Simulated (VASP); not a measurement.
Set up this calculation in VASP 6.6.1, as the native input.

| Property | Result |
| --- | --- |
| Task | relaxation of cell and atoms |
| Functional | PBE |
| Potentials or basis | VASP PAW PBE potentials, release 64 (Co, Ti_sv) |
| Cutoff | 600 eV |
| k mesh | 6 × 6 × 6 |
| Occupations | fermi-dirac, width 0.05 eV |
| Spin | collinear spin, antiferromagnetic start |
| Starting moments | [2.0, -2.0, 2.0, -1.0] μB |
| Hubbard terms | Co d U = 3 eV, Ti d U = 3 eV |
| Further INCAR settings | ALGO = Normal; EDIFF = 1e-06; IBRION = 2; EDIFFG = -0.02; NSW = 40; ISIF = 3 |

The structure of TiCo3 lies in POSCAR:

```
TiCo3
1.0
    3.5710000000      0.0000000000      0.0000000000
    0.0000000000      3.5710000000      0.0000000000
    0.0000000000      0.0000000000      3.5710000000
Co Ti
3 1
Direct
    0.5000000000      0.5000000000      0.0000000000
    0.5000000000      0.0000000000      0.5000000000
    0.0000000000      0.5000000000      0.5000000000
    0.0000000000      0.0000000000      0.0000000000
```

These files were run (other wordings do the same):

INCAR

```
SYSTEM = TiCo3
PREC     = Accurate       ! precision mode
ENCUT    = 600            ! plane-wave cutoff, eV
EDIFF    = 1E-6           ! SCF threshold, eV
ISMEAR   = -1             ! smearing method
SIGMA    = 0.05           ! smearing width, eV
LREAL    = .FALSE.        ! projectors in reciprocal space
LASPH    = .TRUE.         ! aspherical terms in the spheres
NELM     = 100            ! most SCF steps
ALGO     = Normal         ! electronic algorithm
ISIF     = 3              ! what is computed and relaxed
LWAVE    = .FALSE.        ! write WAVECAR
LCHARG   = .FALSE.        ! write CHGCAR
ISPIN    = 2              ! spin polarisation
MAGMOM   = 2 -2 2 -1      ! initial moments
LORBIT   = 11             ! projections on sites
LMAXMIX  = 4              ! l up to which the mixer works
LDAU     = .TRUE.         ! DFT+U
LDAUTYPE = 2            
LDAUL    = 2 2            ! shell
LDAUU    = 3 3            ! U, eV
LDAUJ    = 0 0          
LDAUPRINT= 1            
GGA      = PE             ! functional
IBRION   = 2              ! ionic algorithm
NSW      = 40             ! ionic steps
EDIFFG   = -0.02          ! ionic threshold
```

KPOINTS

```
Automatic mesh
0
G
  6 6 6
  0 0 0
```

Potentials or basis: VASP PAW PBE potentials, release 64 (Co, Ti_sv).

Command:

```console
$ cat potpaw_PBE.64/Co/POTCAR potpaw_PBE.64/Ti_sv/POTCAR > POTCAR
$ mpirun -np 1 vasp_std > vasp.out
```

It gave:

```
Relaxed volume                                        : 12.53 Å³/atom
Relaxed cell                                          : a = 3.513 Å, b = 4.060 Å, c = 3.513 Å, α = 90.00°, β = 90.00°, γ = 90.00°
Space group after relaxing (to 0.05 Å)                : P4/mmm (No. 123)
Energy gained by relaxing                             : 106.6 meV/atom
Ionic steps                                           : 9
Pressure after relaxing                               : 0.0 GPa
Band gap on the k mesh                                : none (metal or under the smearing width)
Net moment                                            : 2.02 μB per cell
Site moments                                          : Co +1.76, -1.26; Ti -0.16 μB
Valence electrons inside the program's atomic spheres : Co 8.21, 8.36; Ti 10.20
```

Caveat: the U is typed as a test and isn't derived for this compound.

It took 13 min on 1 thread of AMD EPYC 9R45 (Zen 5), on a shared host, peak memory 0.22 GiB.
